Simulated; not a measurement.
Input of a run:

input.yaml

```yaml
crystal:
  lattice:
    - [0.0, 3.3052, 3.3052]
    - [3.3052, 0.0, 3.3052]
    - [3.3052, 3.3052, 0.0]
  atoms:
    - { symbol: Sn, position: [0.5, 0.5, 0.5] }
    - { symbol: Ti, position: [0.0, 0.0, 0.0] }
    - { symbol: Ti, position: [0.25, 0.25, 0.25] }
    - { symbol: Ti, position: [0.75, 0.75, 0.75] }
hamiltonian:
  xc: pbesol
  pseudopotentials: { kind: paw }
  dispersion: d4
kpoints:
  mp_grid: { grid: [7, 7, 7] }
scf:
  occupations: { method: fermi_dirac, width: 0.05 }
output:
  forces: true
  stress: true
  eigenvalues: true
  write_density: true
  write_potential: true
  elf: true
  volumetric_format: npy
relax:
  f_tol: 0.01
  max_steps: 40
  cell: { stress_tol: 0.05 }
```

Potentials or basis: built-in PAW.

Command:

```console
$ dft run input.yaml --threads 2 --pin off --max-ram 5632MiB --backend cpu --events-out ev --progress --plain --runs-dir out
```

Task: Predict the relaxed cell.

Result: a = 4.584 Å, b = 4.584 Å, c = 4.584 Å, α = 60.00°, β = 60.00°, γ = 60.00°.

Task: Predict the space group after relaxing (to 0.05 Å).

Result: Fm-3m (No. 225).

Task: Predict the relaxed volume.

Result: 17.03 Å³/atom.

Step by step:
```
step  energy change (eV)  largest force (eV/Å)  volume (Å³)
   1              0.0000                0.0000        72.21
   2             -0.0889                0.0000        68.65
   3             -0.0907                0.0000        68.14
   4             -0.0907                0.0000        68.11
   5             -0.0899                0.0000        68.11
```

Caveat: the plane-wave basis is chosen anew once the cell has moved, so the energies of steps on either side of that aren't comparable; pairwise dispersion overbinds metals, which lowers pressure and volume; the PAW data sets come from PBE, with cores solved anew for the run's functional, which leaves a small shift of forces and pressure.

Timing: the PBEsol+D4 cell relaxation behind this (4 atoms in its input) took 12 s of wall time on 2 threads of Arm Neoverse V2, with a peak memory of 0.39 GiB. The host was shared, and the program was a development build.
